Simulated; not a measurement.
# RbCdF3: further runs on the relaxed cell

The task here is to estimate one member of a computed series from the others.

Computed with an electronic-structure code (DFT PBE, scalar-relativistic, plane waves, PAW, unless a step's input says otherwise).

1 further run of the same task is left out (set aside as unsound or not needed).

### The starting structure

It takes space group Pm-3m (No. 221, cubic). Conventional cell: a = 4.493 Å, b = 4.493 Å, c = 4.493 Å, α = 90.00°, β = 90.00°, γ = 90.00°. Rb (site symmetry m-3m) has 12 F at 3.18 Å as nearest neighbours. Cd (site symmetry m-3m) is surrounded by 6 F at 2.25 Å. F (site symmetry 4/mmm) is surrounded by 2 Cd at 2.25 Å and 4 Rb at 3.18 Å.

As a file:

```cif
data_structure
_symmetry_space_group_name_H-M 'P 1'
_symmetry_Int_Tables_number 1
_cell_length_a 4.4929
_cell_length_b 4.4929
_cell_length_c 4.4929
_cell_angle_alpha 90.000
_cell_angle_beta 90.000
_cell_angle_gamma 90.000
_cell_volume 90.69
loop_
_atom_site_label
_atom_site_type_symbol
_atom_site_fract_x
_atom_site_fract_y
_atom_site_fract_z
_atom_site_occupancy
Rb1 Rb 0.00000 0.00000 0.00000 1
Cd1 Cd 0.50000 0.50000 0.50000 1
F1 F 0.00000 0.50000 0.50000 1
F2 F 0.50000 0.00000 0.50000 1
F3 F 0.50000 0.50000 0.00000 1
```

It goes back to an entry of the Materials Project, which need not be the stable form.

This cell was relaxed beforehand with the same method: volume 18.14 Å³/atom, gap on the mesh 3.16 eV.

Set-up of the first run:

input.yaml

```yaml
crystal:
  lattice:
    - [4.4928955457, 0.0, 0.0]
    - [0.0, 4.4928955457, 0.0]
    - [0.0, 0.0, 4.4928955457]
  atoms:
    - { symbol: Rb, position: [0.0, 0.0, 0.0] }
    - { symbol: Cd, position: [0.5, 0.5, 0.5] }
    - { symbol: F, position: [0.0, 0.5, 0.5] }
    - { symbol: F, position: [0.5, 0.0, 0.5] }
    - { symbol: F, position: [0.5, 0.5, 0.0] }
basis:
  ecutwfc: 500
kpoints:
  mp_grid: { grid: [6, 6, 6] }
  band_path:
    path:
      - [[0.0, 0.0, 0.0], [0.0, 0.5, 0.0], [0.5, 0.5, 0.0], [0.0, 0.0, 0.0], [0.5, 0.5, 0.5], [0.0, 0.5, 0.0]]
      - [[0.5, 0.5, 0.5], [0.5, 0.5, 0.0]]
    npoints: 14
hamiltonian:
  xc: r2scan
scf:
  occupations: { method: gaussian, width: 0.02 }
  n_extra_bands: 12
output:
  forces: true
  stress: true
  eigenvalues: true
  populations: true
  dos: { projected: true, de: 0.02, nscf_kmesh: { grid: [9, 9, 9] } }
  bader: true
```

Command:

```sh
$ dft run input.yaml --threads 1 --pin off --max-ram 2560MiB --backend cpu --events-out ev --progress --plain --runs-dir out
```

Steps of the session up to this table: Level of theory: r2SCAN; Seeking the band edges over the whole zone (r2SCAN); Levels beside the edges (r2SCAN); Level of theory: PBE with spin-orbit coupling; Seeking the band edges over the whole zone (PBE with spin-orbit coupling); Eigenvalues a small step from each edge (PBE with spin-orbit coupling); Level of theory: LDA.

One of the session's tables, all rows but one given; the rest of the session is left out.

| level | gap (eV) | pressure (GPa) |
| --- | --- | --- |
| PBE | 3.16 | 0.0 |
| r2SCAN | 3.89 | -3.0 |
| PBE with spin-orbit coupling | ? | ? |
| LDA | 2.85 | -6.4 |

**Question.** Estimate the row for PBE with spin-orbit coupling.

**Answer.** gap (eV): 3.15; pressure (GPa): 0.0. In the column «gap (eV)» it lies between LDA (2.85) and PBE (3.16).

All at the geometry relaxed with the first.

Time and hardware: 8 of the runs behind this (inputs of 5 atoms) needed 14 to 92 s of wall time each (median 49 s), on one thread of Arm Neoverse V1. For example: PBE cell relaxation, 19 s; LDA single point, 39 s; r2SCAN single point, 58 s; PBE single point with spin-orbit coupling, 85 s. This isn't a like-for-like benchmark. The hosts were shared, so the times are rough. The program was a development build.
